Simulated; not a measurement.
**Fe3N (P6_322): equation of state**

One table from this session's results is given with a row withheld; the runs are named, their logs left out.

Method: DFT PBE, scalar-relativistic, plane waves, PAW.

Spin polarisation is switched off on purpose; where the compound carries moments, volume, stiffness and gap are then not the real material's.

## Starting point

The structure is hexagonal, space group P6_322 (No. 182). The conventional cell has a = 4.469 Å, b = 4.469 Å, c = 4.341 Å, α = 90.00°, β = 90.00°, γ = 120.00°. Around Fe (site symmetry 2) lie 2 N at 1.87 Å. N (site symmetry 32) is surrounded by 6 Fe at 1.87 Å.

As a file:

```
CELL_PARAMETERS angstrom
4.46857 0.00000 0.00000
-2.23429 3.86990 0.00000
0.00000 0.00000 4.34117
ATOMIC_POSITIONS crystal
Fe 0.00000 0.67951 0.00000
Fe 0.32049 0.32049 0.00000
Fe 0.67951 0.00000 0.00000
Fe 0.32049 0.00000 0.50000
Fe 0.67951 0.67951 0.50000
Fe 0.00000 0.32049 0.50000
N 0.33333 0.66667 0.25000
N 0.66667 0.33333 0.75000
```

This cell comes from an earlier session at PBE: 9.384 Å³/atom at 0.00 GPa, on a 10×10×8 mesh.

Volume factors to run: 0.980, 1.020, 0.960, 1.040.

The first run:

Contents of input.yaml:

```yaml
crystal:
  lattice:
    - [4.4385834744, 0.0, 0.0]
    - [-2.2192917372, 3.8439260456, 0.0]
    - [0.0, 0.0, 4.3120368577]
  atoms:
    - { symbol: Fe, position: [0.0, 0.6795073317, 0.0] }
    - { symbol: Fe, position: [0.3204926683, 0.3204926683, 0.0] }
    - { symbol: Fe, position: [0.6795073317, 0.0, 0.0] }
    - { symbol: Fe, position: [0.3204926683, 0.0, 0.5] }
    - { symbol: Fe, position: [0.6795073317, 0.6795073317, 0.5] }
    - { symbol: Fe, position: [0.0, 0.3204926683, 0.5] }
    - { symbol: "N", position: [0.3333333333, 0.6666666667, 0.25] }
    - { symbol: "N", position: [0.6666666667, 0.3333333333, 0.75] }
basis:
  ecutwfc: 420
  ecutrho_ratio: 4
kpoints:
  mp_grid: { grid: [10, 10, 8] }
hamiltonian:
  xc: pbe
scf:
  occupations: { method: gaussian, width: 0.05 }
output:
  forces: true
  stress: true
  eigenvalues: true
relax:
  f_tol: 0.01
  max_steps: 40
  cell: { stress_tol: 0.1, fix: [volume] }
```

Started as:

```bash
$ dft run input.yaml --threads 2 --pin off --max-ram 5120MiB --backend cpu --events-out ev --progress --plain --runs-dir out
```

Among the steps run: Volume × 0.980; Scaling the volume by 1.020; Scaling the volume by 0.960; Scaling the volume by 1.040.

One table of the session follows, with a row left open; its other results are not shown here.

It belongs to the step «Energy and pressure against volume». 

| volume (Å³/atom) | energy (meV/atom) | pressure (GPa) |
| --- | --- | --- |
| 9.009 | 14.21 | 12.72 |
| 9.196 | 3.38 | 5.99 |
| 9.384 | 0.00 | 0.00 |
| 9.572 | ? | ? |
| 9.759 | 12.35 | -10.02 |

Estimate the missing values for volume (Å³/atom) = 9.572.

Worked estimate for «energy (meV/atom)». A straight line through the neighbours (9.384, 0.00) and (9.759, 12.35) gives 0.00 + (12.35 − 0.00) × (9.572 − 9.384) / (9.759 − 9.384) = 6.19; a parabola fitted to 3 rows on both sides gives 3.01.

**Answer.** energy (meV/atom): 3.24; pressure (GPa): -5.31. In «energy (meV/atom)» the line misses by +2.95 and the parabola by -0.23.

Timing: 5 of the runs behind this (inputs of 8 atoms) needed 44 s to 2 min of wall time each (median 48 s), on 2 threads of Intel Xeon Platinum 8375C (Ice Lake). The hosts were shared, and the program was a development build.
